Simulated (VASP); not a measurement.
A run of VASP 6.6.1:

Contents of INCAR:

```
SYSTEM = PtSeS
  ALGO = Fast
  EDIFF = 1E-7
  ENCUT = 520
  GGA = PS
  ISIF = 2
  ISMEAR = 0
  ISPIN = 2
  LASPH = .TRUE.
  LCHARG = .TRUE.
  LDAU = .TRUE.
  LDAUJ = 0 0 0
  LDAUL = 2 -1 -1
  LDAUPRINT = 1
  LDAUTYPE = 2
  LDAUU = 8 0 0
  LELF = .TRUE.
  LMAXMIX = 4
  LORBIT = 11
  LREAL = .FALSE.
  LVHAR = .TRUE.
  LWAVE = .FALSE.
  MAGMOM = 2 0 0
  NBANDS = 22
  NELM = 150
  NUPDOWN = 2.0
  PREC = Accurate
  SIGMA = 0.05
```

File KPOINTS:

```
k-points
0
G
  6 6 4
  0 0 0
```

POSCAR

```
PtSeS
1.0
    3.6824825000      0.0000000000      0.0000000000
   -1.8412412500      3.1891233900      0.0000000000
    0.0000000000      0.0000000000      5.4263786700
Pt S Se
1 1 1
Direct
    0.3333333333      0.6666666667      0.0080690000
    0.6666666667      0.3333333333      0.2302610000
    0.0000000000      0.0000000000      0.7616700000
```

Potentials or basis: VASP PAW PBE potentials, release 64 (Pt, S, Se).

Launch:

```bash
$ cat potpaw_PBE.64/Pt/POTCAR potpaw_PBE.64/S/POTCAR potpaw_PBE.64/Se/POTCAR > POTCAR
$ mpirun -np 1 vasp_std > vasp.out
```

Hardware: 1 thread of AMD EPYC 7571, with other jobs on the host.

Estimate the wall time of this run.

Wall time 3.2 min on 1 thread of AMD EPYC 7571 (shared host), peak memory 0.19 GiB. Counts: scf iterations 19, k points 24.
